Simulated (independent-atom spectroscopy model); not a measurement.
Simulated survey. Each area is atoms × Dirac-Hartree-Slater cross section × dipole angular factor (unpolarised light) × TPP-2M mean free path, with flat transmission and tabulated elemental binding energies, so there are no chemical shifts. The TPP-2M gap parameter is set to 0, which shortens the paths if the solid is an insulator. Listed are full shells bound by more than 14 eV, with kinetic energy above 150 eV and area above 1 % of the strongest (a doublet is listed only if both partners pass the cuts on binding and kinetic energy, and then whole if its stronger partner passes 1 %); Auger lines and the 2s levels of N, O and F are left out, and shallow levels are bands in real solids. Conditions: photon energy 1486.7 eV, 45° between source and analyser; density 16.892 g/cm³.

Question: Every element of the compound shows at least one peak. Which elements are present, and in what ratio?

```tsv
binding energy (eV)	relative intensity
22.6	2.7
28.7	1.3
45.6	1.3
48.0	9.9
60.8	83.1
63.0	4.2
63.8	65.3
95.2	4.1
150.5	53.7
284.1	17.6
296.3	100.0
311.9	69.0
322.4	7.9
396.0	6.1
495.8	44.2
577.8	15.7
691.1	12.0
1241.1	89.6
1276.9	58.5
```

In this model the signal per atom, relative to the largest, is 1.00 for the peak at 1241.1, 0.558 for the peak at 296.3.

Answer: TbIr₂. Assignments: 22.6 Tb 5p3/2, 28.7 Tb 5p1/2, 45.6 Tb 5s, 48.0 Ir 5p3/2, 60.8 Ir 4f7/2, 63.0 Ir 5p1/2, 63.8 Ir 4f5/2, 95.2 Ir 5s, 150.5 Tb 4d, 284.1 Tb 4p3/2, 296.3 Ir 4d5/2, 311.9 Ir 4d3/2, 322.4 Tb 4p1/2, 396.0 Tb 4s, 495.8 Ir 4p3/2, 577.8 Ir 4p1/2, 691.1 Ir 4s, 1241.1 Tb 3d5/2, 1276.9 Tb 3d3/2. Intensity over signal per atom gives Tb 89.6/1.00 ≈ 90, Ir 100.0/0.558 ≈ 180, in the ratio 1 : 2.
